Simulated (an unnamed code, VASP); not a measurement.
## LuH2: VASP beside the unnamed code

The input INCAR:

```
SYSTEM = LuH2
PREC = Accurate
ENCUT = 520
EDIFF = 1E-7
ISMEAR = 0
SIGMA = 0.1
LREAL = .False.
LASPH = .True.
NELM = 100
ALGO = Normal
ISIF = 2
LWAVE = .False.
LCHARG = .True.
GGA = PE
LELF = .True.
LVHAR = .True.
NBANDS = 20
```

KPOINTS

```
Automatic mesh
0
Gamma
  6 6 6
  0 0 0
```

File POSCAR:

```
LuH2
1.0
    0.0000000000      2.5165000000      2.5165000000
    2.5165000000      0.0000000000      2.5165000000
    2.5165000000      2.5165000000      0.0000000000
Lu H
1 2
Direct
    0.0000000000      0.0000000000      0.0000000000
    0.2500000000      0.2500000000      0.2500000000
    0.7500000000      0.7500000000      0.7500000000
```

Input for the unnamed code:

```yaml
crystal:
  lattice:
    - [0.0, 2.5165, 2.5165]
    - [2.5165, 0.0, 2.5165]
    - [2.5165, 2.5165, 0.0]
  atoms:
    - { symbol: Lu, position: [0.0, 0.0, 0.0] }
    - { symbol: H, position: [0.25, 0.25, 0.25] }
    - { symbol: H, position: [0.75, 0.75, 0.75] }
basis:
  ecutwfc: 420
kpoints:
  mp_grid: { grid: [6, 6, 6] }
hamiltonian:
  xc: pbe
scf:
  occupations: { method: gaussian, width: 0.1 }
output:
  forces: true
  stress: true
  eigenvalues: true
```

Alike in both runs: task single point; functional PBE; k mesh 6 × 6 × 6; occupations gaussian, width 0.1 eV; no spin polarisation.

```csv
,VASP,unnamed code
version,VASP 6.6.1,unnamed code
potentials or method,"VASP PAW PBE potentials, release 64 (Lu, H)","scalar-relativistic, plane waves, PAW"
plane-wave cutoff (eV),520,420
valence electrons in the cell,27,27
```

```csv
,VASP,unnamed code,unnamed code less VASP
gap on the k mesh at the Fermi level (eV),none,none,-
pressure (GPa),-0.4,-0.7,-0.27
```

A gap of «none» marks a metal or a gap that the smearing closes. With one functional, cell and mesh, what is left measures potentials, basis and numerics.

Caveats: the k mesh is coarse (spacing up to 0.36 Å⁻¹), so the values aren't converged. The runs have no spin-orbit coupling, so splittings on Lu are missing.

How long it took:

- unnamed code: 4.1 s of wall time on 1 thread of an AMD EPYC 7571, started by `dft run input.yaml --threads 1 --pin off --max-ram 2560MiB --backend cpu --events-out ev --progress --plain --runs-dir out`.

Each run was timed once on a shared host, so it is rough. A run may also have computed things that aren't shown. The unnamed code was a development build. These times show the scale of the cost.
